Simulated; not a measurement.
# YCI: reading a single point

```
Y C I
1.0
     0.00000    3.90146    0.00000
     3.61990   -1.95073    0.00000
     0.54626    0.00000  -10.49329
Y C I
2 2 2
Direct
  0.14700 0.29400 0.86400
  0.85300 0.70600 0.13600
  0.42366 0.84732 0.96940
  0.57634 0.15268 0.03060
  0.17070 0.34140 0.33240
  0.82930 0.65860 0.66760
```

Method: r2SCAN, no spin polarisation; PAW, plane waves to 500 eV, 7×7×3 Γ-centred mesh, gaussian occupations (width 0.0613 eV), atoms fixed.

**Forces.** The largest is on C3 (and as large on other atoms): 0.75 eV/Å, components (-0.58, 0.00, 0.47). It makes 171° with the line to a nearest neighbour, C4 at 1.31 Å, pointing away from it.
**Electronic structure.** It is a metal, with about 1.7 states/eV a cell as the mean within 0.25 eV of the Fermi level, mostly Y d (62 %) and C p (28 %).
**Stress.** The pressure is 0.7 GPa (compression positive), so with the atoms held at these fractions the cell would first expand. The principal stresses -0.6, 0.3, 2.4 GPa differ, so its shape would change too.

Origin: a database entry at a rescaled volume.

Cost: the run behind this (6 atoms in its input) took 93 s of wall time on one thread (processor not recorded). The program was a development build.
